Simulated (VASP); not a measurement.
# Al2O3 (Corundum) (R-3c) in VASP: a series of runs, part 2 of 2

VASP 6.6.1. Earlier steps stand in the parts before.

**3. Single point, LDA**

File INCAR:

```
SYSTEM = Al2O3
PREC = Accurate
ENCUT = 650
EDIFF = 1E-7
ISMEAR = 0
SIGMA = 0.05
LREAL = .FALSE.
LASPH = .TRUE.
NELM = 100
ALGO = Normal
ISIF = 2
LWAVE = .FALSE.
LCHARG = .FALSE.
NBANDS = 35
ADDGRID = .FALSE.
```

File KPOINTS:

```
regular mesh
0
G
  2 2 2
  0 0 0
```

File POSCAR:

```
Al2O3
1.0
    2.3802500000      1.3742379782      4.3318666667
   -2.3802500000      1.3742379782      4.3318666667
    0.0000000000     -2.7484759565      4.3318666667
Al O
4 6
Direct
    0.8521600000      0.8521600000      0.8521600000
    0.6478400000      0.6478400000      0.6478400000
    0.1478400000      0.1478400000      0.1478400000
    0.3521600000      0.3521600000      0.3521600000
    0.0566800000      0.7500000000      0.4433200000
    0.7500000000      0.4433200000      0.0566800000
    0.4433200000      0.0566800000      0.7500000000
    0.9433200000      0.2500000000      0.5566800000
    0.2500000000      0.5566800000      0.9433200000
    0.5566800000      0.9433200000      0.2500000000
```

Potentials or basis: VASP PAW LDA potentials, release 64 (Al, O).

Run with:

```bash
> cat potpaw_LDA.64/Al/POTCAR potpaw_LDA.64/O/POTCAR > POTCAR
> mpirun -np 1 vasp_std > vasp.out
```

OUTCAR:

```text
SYSTEM = Al2O3
   PREC = Accurate
   ENCUT = 650
   EDIFF = 1E-7
   ISMEAR = 0
   LREAL = .FALSE.
   LASPH = .TRUE.
   NELM = 100
   ISIF = 2

 Found      4 irreducible k-points:

 Following reciprocal coordinates:
            Coordinates               Weight
  0.000000  0.000000  0.000000      1.000000
  0.500000  0.000000 -0.000000      3.000000
  0.500000  0.500000 -0.000000      3.000000
  0.500000  0.500000  0.500000      1.000000
   k-points           NKPTS =      4   k-points in BZ     NKDIM =      4   number of bands    NBANDS=     35
   number of dos      NEDOS =    301   number of ions     NIONS =     10
   total plane-waves  NPLWV = 110592
   dimension x,y,z NGX =    48 NGY =   48 NGZ =   48
   dimension x,y,z NGXF=    96 NGYF=   96 NGZF=   96
   ions per type =               4   6
   NGX,Y,Z   is equivalent  to a cutoff of  15.55, 15.55, 15.55 a.u.
   NGXF,Y,Z  is equivalent  to a cutoff of  31.11, 31.11, 31.11 a.u.
 SYSTEM =  Al2O3
   PREC   = accura    normal or accurate (medium, high low for compatibility)
   ISTART =      0    job   : 0-new  1-cont  2-samecut
   ICHARG =      2    charge: 1-file 2-atom 10-const
   ISPIN  =      1    spin polarized calculation?
   LNONCOLLINEAR =      F non collinear calculations
   LSORBIT =      F    spin-orbit coupling
   LASPH  =      T    aspherical Exc in radial PAW
   ENCUT  =  650.0 eV  47.77 Ry    6.91 a.u.  10.66 10.66 10.66*2*pi/ulx,y,z
   NELM   =    100;   NELMIN=  2; NELMDL= -5     # of ELM steps
   EDIFF  = 0.1E-06   stopping-criterion for ELM
   LREAL  =      F    real-space projection
   EDIFFG = 0.1E-05   stopping-criterion for IOM
   NSW    =      0    number of steps for IOM
   IBRION =     -1    ionic relax: 0-MD 1-quasi-New 2-CG
   NFREE  =      0    steps in history (QN), initial steepest desc. (CG)
   ISIF   =      2    stress and relaxation
   ISYM   =      2    0-nonsym 1-usesym 2-fastsym
   POTIM  = 0.5000    time-step for ionic-motion
   TEBEG  =    0.0;   TEEND  =   0.0 temperature during run
   PSTRESS=    0.0 pullay stress
   NELECT =      48.0000    total number of electrons
   NUPDOWN=      -1.0000    fix difference up-down
   EMIN   =  10.00;   EMAX   =-10.00  energy-range for DOS
   EFERMI =   0.00;   METHOD = LEGACY
   ISMEAR =     0;   SIGMA  =   0.05  broadening in eV -4-tet -1-fermi 0-gaus
   EFERMI_NEDOS =   21; number of points for ismear=-14 and -15
   IALGO  =     38    algorithm
   IMIX   =      4    mixing-type and parameters
     AMIX     =   0.40;   BMIX     =  1.00
     AMIX_MAG =   1.60;   BMIX_MAG =  1.00
  volume/ion in A,a.u.               =       8.50        57.37
  Fermi-wavevector in a.u.,A,eV,Ry     =   1.353064  2.556920 24.909299  1.830782
  Thomas-Fermi vector in A             =   2.480350
   LORBIT       =      0    0 simple, 1 ext, 2 COOP (PROOUT), +10 PAW based schemes
   GGA     = CA    functional components
   LHFCALC =     F    Hartree Fock is set to
   AEXX    =    0.0000 exact exchange contribution
   IVDW    =     0    specifies the selected vdW correction
   LEPSILON=     F    determine dielectric tensor
   LRPA    =     F    only Hartree local field effects (RPA)
 non-spin polarized calculation
 Gauss-broadening in eV      SIGMA  =   0.05
  energy-cutoff  :      650.00
  volume of cell :       85.02
 maximum number of plane-waves:      3235
 NGX is ok and might be reduce to    48
   NGX = 21   NGY = 21   NGZ = 21

 number of electron      48.0000001 magnetization

 Free energy of the ion-electron system (eV)
  ---------------------------------------------------
  ext. energy  EPLUGINS =         0.00000000
  ---------------------------------------------------
  free energy    TOTEN  =       -83.06689412 eV

  energy without entropy =      -83.06689412  energy(sigma->0) =      -83.06689412

 E-fermi :   6.0873     XC(G=0): -12.1636

 val. band max:        5.8324019564   @ k =   0.0000   0.0000   0.0000
 cond. band min:      11.9972173210   @ k =   0.0000   0.0000   0.0000
 fundamental gap:      6.1648153646
 Fermi energy:         6.0873410732

 k-point     1 :       0.0000    0.0000    0.0000
  band No.  band energies     occupation
      1     -13.1884      2.00000
      2     -10.7579      2.00000
      3     -10.4636      2.00000
      4     -10.4636      2.00000
      5     -10.1374      2.00000
      6     -10.1374      2.00000
[... 27 lines left out ...]
     34      19.1712      0.00000
     35      20.1919      0.00000

 k-point     2 :       0.5000    0.0000   -0.0000
  band No.  band energies     occupation
      1     -11.9984      2.00000
      2     -11.9984      2.00000
      3     -10.4845      2.00000
      4     -10.4845      2.00000
      5     -10.3515      2.00000
      6     -10.3515      2.00000
[... 27 lines left out ...]
     34      18.3822      0.00000
     35      18.7588      0.00000

 k-point     3 :       0.5000    0.5000   -0.0000
  band No.  band energies     occupation
      1     -11.9776      2.00000
      2     -11.2969      2.00000
      3     -11.0512      2.00000
      4     -10.8579      2.00000
      5     -10.6099      2.00000
      6     -10.0905      2.00000
[... 27 lines left out ...]
     34      18.6026      0.00000
     35      18.8732      0.00000

 k-point     4 :       0.5000    0.5000    0.5000
  band No.  band energies     occupation
      1     -12.1582      2.00000
      2     -12.1582      2.00000
      3     -10.3223      2.00000
      4     -10.3223      2.00000
      5     -10.3223      2.00000
      6     -10.3223      2.00000
[... 27 lines left out ...]
     34      18.3297      0.00000
     35      20.0396      0.00000

------------------------ aborting loop because EDIFF is reached ----------------------------------------

  FORCE on cell =-STRESS in cart. coord.  units (eV):
  Direction    XX          YY          ZZ          XY          YZ          ZX
  --------------------------------------------------------------------------------------
  -------------------------------------------------------------------------------------
  Total       -2.5761763     -2.5761763     -2.9894847      0.0000000      0.0000000      0.0000000
  in kB      -48.5484428    -48.5484428    -56.3373057      0.0000000      0.0000000      0.0000000
  external PRESSURE =     -51.1447304 kB  Pullay stress =       0.0000000 kB

 VOLUME and BASIS-vectors are now :
 -----------------------------------------------------------------------------
  energy-cutoff  :      650.00
  volume of cell :       85.02
      direct lattice vectors                 reciprocal lattice vectors
     2.380250000  1.374237978  4.331866667     0.210061968  0.121279334  0.076949121
    -2.380250000  1.374237978  4.331866667    -0.210061968  0.121279334  0.076949121
     0.000000000 -2.748475957  4.331866667     0.000000000 -0.242558668  0.076949121

 POSITION                                       TOTAL-FORCE (eV/Angst)
 -----------------------------------------------------------------------------------
      0.00000     -0.00000     11.07433         0.000000      0.000000     -0.046788
      0.00000     -0.00000      8.41907         0.000000     -0.000000      0.046788
      0.00000     -0.00000      1.92127         0.000000     -0.000000      0.046788
      0.00000     -0.00000      4.57653         0.000000      0.000000     -0.046788
     -1.65027     -0.10988      5.41483        -0.046846     -0.081139     -0.000000
      0.72998      1.48412      5.41483        -0.046846      0.081139     -0.000000
      0.92030     -1.37424      5.41483         0.093691     -0.000000     -0.000000
      1.65027      0.10988      7.58077         0.046846      0.081139     -0.000000
     -0.72998     -1.48412      7.58077         0.046846     -0.081139     -0.000000
     -0.92030      1.37424      7.58077        -0.093691     -0.000000      0.000000
 -----------------------------------------------------------------------------------
    total drift:                               -0.000000      0.000000     -0.000000

  FREE ENERGIE OF THE ION-ELECTRON SYSTEM (eV)
  ---------------------------------------------------
  free  energy   TOTEN  =       -83.0668941210 eV

  energy  without entropy=      -83.0668941210  energy(sigma->0) =      -83.06689412
```

It took 28 s on 1 thread of AMD EPYC 7R43 (Zen 3), shared host; peak memory 0.2 GiB.

These settings aren't checked as converged: the numbers below hold their error.

What came out:

| Property | Result |
| --- | --- |
| Free energy | -83.0669 eV |
| Pressure | -5.1 GPa |
| Largest force | 0.094 eV/Å |
| Band gap on the k mesh | 6.16 eV, direct |

Caveat: the k mesh is coarse (spacing up to 0.80 Å⁻¹), so the values aren't converged.

**4. Single point, LDA**

INCAR: that of step 3 with these lines changed.

```diff
@@ -2,3 +2,3 @@
 PREC = Accurate
-ENCUT = 650
+ENCUT = 220
 EDIFF = 1E-7
```

File KPOINTS:

```
regular mesh
0
G
  4 4 4
  0 0 0
```

POSCAR is that of step 3.

Potentials or basis: VASP PAW LDA potentials, release 64 (Al, O).

Run with:

```bash
> cat potpaw_LDA.64/Al/POTCAR potpaw_LDA.64/O/POTCAR > POTCAR
> mpirun -np 1 vasp_std > vasp.out
```

OUTCAR:

```text
SYSTEM = Al2O3
   PREC = Accurate
   ENCUT = 220
   EDIFF = 1E-7
   ISMEAR = 0
   LREAL = .FALSE.
   LASPH = .TRUE.
   NELM = 100
   ISIF = 2

 Found     13 irreducible k-points:

 Following reciprocal coordinates:
            Coordinates               Weight
  0.000000  0.000000  0.000000      1.000000
  0.250000  0.000000 -0.000000      6.000000
  0.500000  0.000000 -0.000000      3.000000
  0.250000  0.250000 -0.000000      6.000000
  0.500000  0.250000  0.000000     12.000000
 -0.250000  0.250000  0.000000      6.000000
   k-points           NKPTS =     13   k-points in BZ     NKDIM =     13   number of bands    NBANDS=     35
   number of dos      NEDOS =    301   number of ions     NIONS =     10
   total plane-waves  NPLWV =  21952
   dimension x,y,z NGX =    28 NGY =   28 NGZ =   28
   dimension x,y,z NGXF=    56 NGYF=   56 NGZF=   56
   ions per type =               4   6
   NGX,Y,Z   is equivalent  to a cutoff of   9.07,  9.07,  9.07 a.u.
   NGXF,Y,Z  is equivalent  to a cutoff of  18.15, 18.15, 18.15 a.u.
 SYSTEM =  Al2O3
   PREC   = accura    normal or accurate (medium, high low for compatibility)
   ISTART =      0    job   : 0-new  1-cont  2-samecut
   ICHARG =      2    charge: 1-file 2-atom 10-const
   ISPIN  =      1    spin polarized calculation?
[... 62 lines left out ...]
 k-point     1 :       0.0000    0.0000    0.0000
  band No.  band energies     occupation
      1     -13.8318      2.00000
      2     -11.5892      2.00000
      3     -11.2836      2.00000
      4     -11.2836      2.00000
      5     -11.0205      2.00000
      6     -11.0205      2.00000
[... 217 lines left out ...]
     34      19.1203      0.00000
     35      19.7355      0.00000

 [... further k-points ...]
[... 5 lines left out ...]
  --------------------------------------------------------------------------------------
  -------------------------------------------------------------------------------------
  Total      -91.9260063    -91.9260063    -92.6573016      0.0000000      0.0000000      0.0000000
  in kB    -1732.3599062  -1732.3599062  -1746.1412803      0.0000000      0.0000000      0.0000000
  external PRESSURE =   -1736.9536976 kB  Pullay stress =       0.0000000 kB

 VOLUME and BASIS-vectors are now :
 -----------------------------------------------------------------------------
  energy-cutoff  :      220.00
  volume of cell :       85.02
      direct lattice vectors                 reciprocal lattice vectors
     2.380250000  1.374237978  4.331866667     0.210061968  0.121279334  0.076949121
    -2.380250000  1.374237978  4.331866667    -0.210061968  0.121279334  0.076949121
     0.000000000 -2.748475957  4.331866667     0.000000000 -0.242558668  0.076949121

 POSITION                                       TOTAL-FORCE (eV/Angst)
 -----------------------------------------------------------------------------------
      0.00000     -0.00000     11.07433        -0.000000      0.000000     -0.200605
      0.00000     -0.00000      8.41907        -0.000000     -0.000000      0.200605
      0.00000     -0.00000      1.92127        -0.000000     -0.000000      0.200605
      0.00000     -0.00000      4.57653        -0.000000      0.000000     -0.200605
     -1.65027     -0.10988      5.41483        -0.041887     -0.072551      0.000000
      0.72998      1.48412      5.41483        -0.041887      0.072551      0.000000
      0.92030     -1.37424      5.41483         0.083775     -0.000000      0.000000
      1.65027      0.10988      7.58077         0.041887      0.072551      0.000000
     -0.72998     -1.48412      7.58077         0.041887     -0.072551      0.000000
     -0.92030      1.37424      7.58077        -0.083775     -0.000000      0.000000
 -----------------------------------------------------------------------------------
    total drift:                               -0.000000      0.000000     -0.000000

  FREE ENERGIE OF THE ION-ELECTRON SYSTEM (eV)
  ---------------------------------------------------
  free  energy   TOTEN  =       -85.6143546330 eV

  energy  without entropy=      -85.6143546330  energy(sigma->0) =      -85.61435463
```

It took 19 s on 1 thread of AMD EPYC 7R43 (Zen 3), shared host; peak memory 0.09 GiB.

The run converged, but a check on its numbers failed (symmetry, net force, bounds or a known fault of this set-up), so they aren't taken as properties of the crystal.

Caveat: the cutoff lies under the usual one of these potentials, so the numbers hold a large basis-set error; the pressure on the cell as given is tens of GPa.

**5. The reference run**

An earlier run on the cell as given: functional PBE; potentials or basis VASP PAW PBE potentials, release 64 (Al, O); cutoff 520 eV; k mesh 7 × 7 × 7; occupations fermi-dirac, width 0.05 eV; no spin polarisation.

* Pressure: 7.2 GPa
* Largest force: 0.027 eV/Å
* Band gap on the k mesh: 6.22 eV, direct
